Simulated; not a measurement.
**Is this Cu₃Sn structure stable?**

It was relaxed at this level from a Materials Project cell.

Level of theory: DFT PBE, scalar-relativistic, plane waves, PAW. Settings of the last relaxation (4-atom cell): 420 eV, 14×14×14 k points, Gaussian smearing of 0.10 eV, no spin polarisation.

```yaml
crystal:
  lattice:
    - [0.00000, 3.08384, 3.08384]
    - [3.08384, 0.00000, 3.08384]
    - [3.08384, 3.08384, 0.00000]
  atoms:
    - { symbol: Cu, position: [0.50000, 0.50000, 0.50000] }
    - { symbol: Cu, position: [0.75000, 0.75000, 0.75000] }
    - { symbol: Cu, position: [0.25000, 0.25000, 0.25000] }
    - { symbol: Sn, position: [0.00000, 0.00000, 0.00000] }
```

Energies over the elements count from the elements' standard structures at the same level, with no fitted energy shifts. The references include grey tin.

Q: These tests were run: energy against the elements; phonons at Γ; elastic tensor. What do they show?

A:

| test | result |
| --- | --- |
| energy against the elements | +0.07 eV/atom |
| phonons at Γ | lowest optical mode 112 cm⁻¹ |
| elastic tensor | least eigenvalue -6 GPa |

It fails one test: energy against the elements. It may still be a metastable minimum. Undecided within the accuracy: elastic tensor.

The run for the phonons used a 14×14×14 k mesh and Fermi–Dirac smearing of 0.15 eV. The run for the elastic tensor used a 14×14×14 k mesh and Fermi–Dirac smearing of 0.15 eV. Another cell of Cu3Sn relaxed alike, in P6_3/mmc (a Materials Project cell), lies 61 meV/atom lower, so this cell isn't the stable form at this level.

Wall times, where recorded: PBE single point (4 atoms), 1 s; PBE cell relaxation (2 runs, 4 to 8 atoms), 20 s to 2.5 min each; PBE phonon run, 2.4 min; PBE elastic-constant run (4 atoms), 3.8 min. They ran on one thread of Intel Xeon 6975P-C (Granite Rapids). Launch command: `dft run input.yaml --threads 1 --pin off --max-ram 2560MiB --backend cpu --events-out ev --progress --plain --runs-dir out`. This isn't a like-for-like benchmark. The hosts were shared with other jobs. The program was a development build.
